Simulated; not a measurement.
# LaP: convergence with the k mesh, part 2 of 2

Aim: hold LaP and all else fixed and vary the k mesh, to see how far energy and properties move.

DFT r²SCAN; a Materials Project cell. Earlier steps stand in the parts before.

**6. With k mesh [9, 9, 9]**

Input file input.yaml:

```yaml
crystal:
  lattice:
    - [0.0, 3.0332503348, 3.0332503348]
    - [3.0332503348, 0.0, 3.0332503348]
    - [3.0332503348, 3.0332503348, 0.0]
  atoms:
    - { symbol: La, position: [0.0, 0.0, 0.0] }
    - { symbol: P, position: [0.5, 0.5, 0.5] }
kpoints:
  mp_grid: { grid: [9, 9, 9] }
scf:
  occupations: { method: fermi_dirac, width: 0.05 }
hamiltonian:
  xc: r2scan
  pseudopotentials: { kind: all_electron, lapw: { basis_error: 0.001 } }
output:
  forces: true
  stress: true
  eigenvalues: true
```

Launch:

```
> dft run input.yaml --threads 1 --pin off --max-ram 2048MiB --backend cpu --events-out ev --progress --plain --runs-dir out
```

The program printed, shortened:

```text
LAPW: plane waves up to 6.273 Å⁻¹, error target 1.0e-3 eV per atom; small_component_spin mean_spin; P in spheres of 1.360 Å, 13 of its electrons in bands, Dirac shells []; La in spheres of 1.673 Å, 29 of its electrons in bands, Dirac shells []
[...]
Pseudopotentials: kind: all_electron
Pseudopotential: La, LAPW, valence charge 29, Koelling and Harmon's equation, gaussian nucleus
Pseudopotential: P, LAPW, valence charge 13, Koelling and Harmon's equation, gaussian nucleus
Functional definition: r2SCAN
[...]
Crystal: 2 atoms, lattice volume = 55.815 Å³
Basis set: ecut = 149.90245718893712 eV, 259 PW (Γ), exchange–correlation at level 3
Bands: 26, of which v1, the nominal top of the filled ones, is band 21 counted from 1 (20 counted from 0)
Symmetry: 48 space group operations
Space group: Fm-3m (ITA 225), of the structure as read, at distance tolerance 3.8e-5 Å
k-points: 35 of 729
[...]
the basis was enlarged: its passes take 3.1 MiB over the memory plan, 1 of 1 planned eigensolver slots
[...]
SCF iter   7: F=-240453.293025 eV  HF=-240453.293025 eV  |F-HF|=8.16e-8  |Δ(HF+E_count)|=   5.63e-6  Δρ=4.87e-6  dr2=1.97e-8  dr2_τ=2.93e-8  ethr=8.22e-9  ⟨swp⟩=2.1  Hψ=2981  notcnv=0
[...]
SCF converged after 7 iterations
Free energy (F): -240453.293025 eV
[...]
E sigma→0 (E₀):  -240453.292645 eV
Entropy (-TS):   -0.000759 eV (-0.380 meV/atom)
Fermi energy:    11.188524 eV
[...]
--- Forces (eV/Å), atoms counted from 1 ---
  atom   1  La    -0.00000000     0.00000000     0.00000000
  atom   2  P      0.00000000    -0.00000000    -0.00000000
[...]
--- Stress (GPa, compression-positive) ---
        0.208536       0.000000      -0.000000
        0.000000       0.208536       0.000000
       -0.000000       0.000000       0.208536
  P = ⅓ Tr σ = 0.2085 GPa (2.085 kbar)
--- Band table (eV; the first three rows and the last of 35) ---
[... band rows left out ...]
[...]
```

It took 8.4 s on 1 thread of Arm Neoverse V1, shared host; peak memory 0.32 GiB.

In short: pressure 0.21 GPa.

**7. With k mesh [9, 9, 9], PAW files**

input.yaml, as its differences from that of step 6:

```diff
@@ -14,3 +14,3 @@
   xc: r2scan
-  pseudopotentials: { kind: all_electron, lapw: { basis_error: 0.001 } }
+  pseudopotentials: { kind: paw }
 output:
@@ -19 +19,2 @@
   eigenvalues: true
+  efg: { contact_densities: true }
```

Launch:

```
> dft run input.yaml --threads 1 --pin off --max-ram 2048MiB --backend cpu --events-out ev --progress --plain --runs-dir out
```

The program printed, shortened:

```text
La: output.efg is read without spin–orbit coupling, which moves field gradients at and beside such atoms by some per cent and up to a factor of two; PAW files take it under magnetization.noncollinear and magnetization.spin_orbit
[...]
Pseudopotentials: kind: paw
Pseudopotential: La, paw, valence charge 11, recommended cutoff 500 eV (meta_gga)
Pseudopotential: P, paw, valence charge 5, recommended cutoff 500 eV (meta_gga)
Functional definition: r2SCAN
[...]
Crystal: 2 atoms, lattice volume = 55.815 Å³
Basis set: ecut = 500 eV, 1411 PW (Γ), exchange–correlation on 128×128×128 points (64 copies of the dense FFT grid, shifted against one another)
Bands: 12, of which v1, the nominal top of the filled ones, is band 8 counted from 1 (7 counted from 0)
Symmetry: 48 space group operations
Space group: Fm-3m (ITA 225), of the structure as read, at distance tolerance 3.8e-5 Å
k-points: 35 of 729
[...]
Fermi energy:    8.831470 eV
[...]
--- Forces (eV/Å), atoms counted from 1 ---
  atom   1  La    -0.00000000     0.00000000    -0.00000000
  atom   2  P      0.00000000    -0.00000000    -0.00000000
[...]
--- Stress (GPa, compression-positive) ---
        0.197031       0.000000      -0.000000
        0.000000       0.197031       0.000000
        0.000000      -0.000000       0.197031
  P = ⅓ Tr σ = 0.1970 GPa (1.970 kbar)
--- PAW observables at the nuclei: V_zz in 10²¹ V/m², potentials from the cell's mean, atoms counted from 1 ---
  atom   1  La V_zz =    -0.000000   η = 0.0000   by run symmetry: forbidden
            electrostatic potential = -9873.266255 V   contact ρ = 2245800.217790 e/Å³
  atom   2  P  V_zz =    +0.000000   η = 0.0000   by run symmetry: forbidden
            electrostatic potential = -1498.281067 V   contact ρ = 15994.473907 e/Å³
--- Band table (eV; the first three rows and the last of 35) ---
  k-point 0: bands = ["-24.1935", "-7.2860", "-7.2860", "-7.2860", "-0.8298", "8.7772", "8.7772", "8.7772", "10.7509", "10.7509", "10.7509", "11.5389"]
[...]
```

Run time: 7.4 s. Hardware: 1 thread of Arm Neoverse V1, shared host; peak memory 0.51 GiB.

Result: pressure 0.20 GPa.

**8. With k mesh [17, 17, 17]**

input.yaml, as its differences from that of step 7:

```diff
@@ -9,3 +9,3 @@
 kpoints:
-  mp_grid: { grid: [9, 9, 9] }
+  mp_grid: { grid: [17, 17, 17] }
 scf:
@@ -14,3 +14,3 @@
   xc: r2scan
-  pseudopotentials: { kind: paw }
+  pseudopotentials: { kind: all_electron, lapw: { basis_error: 0.001 } }
 output:
@@ -19,2 +19 @@
   eigenvalues: true
-  efg: { contact_densities: true }
```

Launch:

```
> dft run input.yaml --threads 1 --pin off --max-ram 2048MiB --backend cpu --events-out ev --progress --plain --runs-dir out
```

The program printed, shortened:

```text
LAPW: plane waves up to 6.273 Å⁻¹, error target 1.0e-3 eV per atom; small_component_spin mean_spin; P in spheres of 1.360 Å, 13 of its electrons in bands, Dirac shells []; La in spheres of 1.673 Å, 29 of its electrons in bands, Dirac shells []
[...]
Pseudopotentials: kind: all_electron
Pseudopotential: La, LAPW, valence charge 29, Koelling and Harmon's equation, gaussian nucleus
Pseudopotential: P, LAPW, valence charge 13, Koelling and Harmon's equation, gaussian nucleus
Functional definition: r2SCAN
[...]
Crystal: 2 atoms, lattice volume = 55.815 Å³
Basis set: ecut = 149.90245718893712 eV, 259 PW (Γ), exchange–correlation at level 3
Bands: 26, of which v1, the nominal top of the filled ones, is band 21 counted from 1 (20 counted from 0)
Symmetry: 48 space group operations
Space group: Fm-3m (ITA 225), of the structure as read, at distance tolerance 3.8e-5 Å
k-points: 165 of 4913
[...]
the basis was enlarged: its passes take 3.1 MiB over the memory plan, 1 of 1 planned eigensolver slots
[...]
SCF iter   7: F=-240453.293974 eV  HF=-240453.293974 eV  |F-HF|=8.24e-8  |Δ(HF+E_count)|=   5.63e-6  Δρ=5.05e-6  dr2=2.20e-8  dr2_τ=3.15e-8  ethr=7.63e-9  ⟨swp⟩=2.0  Hψ=14037  notcnv=0
[...]
SCF converged after 7 iterations
Free energy (F): -240453.293974 eV
[...]
E sigma→0 (E₀):  -240453.293792 eV
Entropy (-TS):   -0.000365 eV (-0.182 meV/atom)
Fermi energy:    11.203930 eV
[...]
--- Forces (eV/Å), atoms counted from 1 ---
  atom   1  La    -0.00000000     0.00000000    -0.00000000
  atom   2  P      0.00000000    -0.00000000    -0.00000000
[...]
--- Stress (GPa, compression-positive) ---
        0.188224       0.000000       0.000000
        0.000000       0.188224      -0.000000
        0.000000      -0.000000       0.188224
  P = ⅓ Tr σ = 0.1882 GPa (1.882 kbar)
--- Band table (eV; the first three rows and the last of 165) ---
[... band rows left out ...]
[...]
```

Wall time 30 s (1 thread of Arm Neoverse V1, shared host); peak memory 0.53 GiB.

This run gives: pressure 0.19 GPa.

**9. With k mesh [17, 17, 17], PAW files**

input.yaml, as its differences from that of step 8:

```diff
@@ -14,3 +14,3 @@
   xc: r2scan
-  pseudopotentials: { kind: all_electron, lapw: { basis_error: 0.001 } }
+  pseudopotentials: { kind: paw }
 output:
@@ -19 +19,2 @@
   eigenvalues: true
+  efg: { contact_densities: true }
```

Launch:

```
> dft run input.yaml --threads 1 --pin off --max-ram 2048MiB --backend cpu --events-out ev --progress --plain --runs-dir out
```

The program printed, shortened:

```text
La: output.efg is read without spin–orbit coupling, which moves field gradients at and beside such atoms by some per cent and up to a factor of two; PAW files take it under magnetization.noncollinear and magnetization.spin_orbit
[...]
Pseudopotentials: kind: paw
Pseudopotential: La, paw, valence charge 11, recommended cutoff 500 eV (meta_gga)
Pseudopotential: P, paw, valence charge 5, recommended cutoff 500 eV (meta_gga)
Functional definition: r2SCAN
[...]
Crystal: 2 atoms, lattice volume = 55.815 Å³
Basis set: ecut = 500 eV, 1411 PW (Γ), exchange–correlation on 128×128×128 points (64 copies of the dense FFT grid, shifted against one another)
Bands: 12, of which v1, the nominal top of the filled ones, is band 8 counted from 1 (7 counted from 0)
Symmetry: 48 space group operations
Space group: Fm-3m (ITA 225), of the structure as read, at distance tolerance 3.8e-5 Å
k-points: 165 of 4913
[...]
Fermi energy:    8.846769 eV
[...]
--- Forces (eV/Å), atoms counted from 1 ---
  atom   1  La    -0.00000000     0.00000000    -0.00000000
  atom   2  P      0.00000000    -0.00000000     0.00000000
[...]
--- Stress (GPa, compression-positive) ---
        0.176577       0.000000       0.000000
        0.000000       0.176577      -0.000000
       -0.000000       0.000000       0.176577
  P = ⅓ Tr σ = 0.1766 GPa (1.766 kbar)
--- PAW observables at the nuclei: V_zz in 10²¹ V/m², potentials from the cell's mean, atoms counted from 1 ---
  atom   1  La V_zz =    +0.000000   η = 0.0000   by run symmetry: forbidden
            electrostatic potential = -9873.264659 V   contact ρ = 2245800.250837 e/Å³
  atom   2  P  V_zz =    +0.000000   η = 0.0000   by run symmetry: forbidden
            electrostatic potential = -1498.277987 V   contact ρ = 15994.482994 e/Å³
--- Band table (eV; the first three rows and the last of 165) ---
  k-point 0: bands = ["-24.1936", "-7.2861", "-7.2861", "-7.2861", "-0.8310", "8.7763", "8.7763", "8.7763", "10.7508", "10.7508", "10.7508", "11.5387"]
[...]
```

It took 20 s on 1 thread of Arm Neoverse V1, shared host; peak memory 0.6 GiB.

This run gives: pressure 0.18 GPa.

**10. All runs together**

```
        k mesh  energy from the last row of the method (meV/atom)  pressure (GPa)  SCF cycles, all passes   time
   4×4×4, LAPW                                              24.00            0.51                       7  3.9 s
    4×4×4, PAW                                              23.89            0.51                       6  4.8 s
   6×6×6, LAPW                                               3.90            0.28                       7  5.3 s
    6×6×6, PAW                                               3.89            0.27                       6  5.5 s
   9×9×9, LAPW                                               0.57            0.21                       7  8.4 s
    9×9×9, PAW                                               0.57            0.20                       6  7.4 s
17×17×17, LAPW                                               0.00            0.19                       7   30 s
 17×17×17, PAW                                               0.00            0.18                       6   20 s
```

Energies are those extrapolated to zero smearing.

**11. What came out**

The summary covers parts 1 to 2.

| quantity | value |
| --- | --- |
| energy error of the loosest run (LAPW) | 24.0 meV/atom |
| within 1 meV/atom from | k mesh 9×9×9 |
| pressure, lowest to highest (LAPW) | 0.19 to 0.51 GPa |

The loosest usable run is off by 24.0 meV/atom from the tightest; from k mesh 9×9×9 on, all lie within 1 meV/atom of it. The pressure spans 0.33 GPa (LAPW). The tightest run took 30 s against 3.9 s for the loosest.
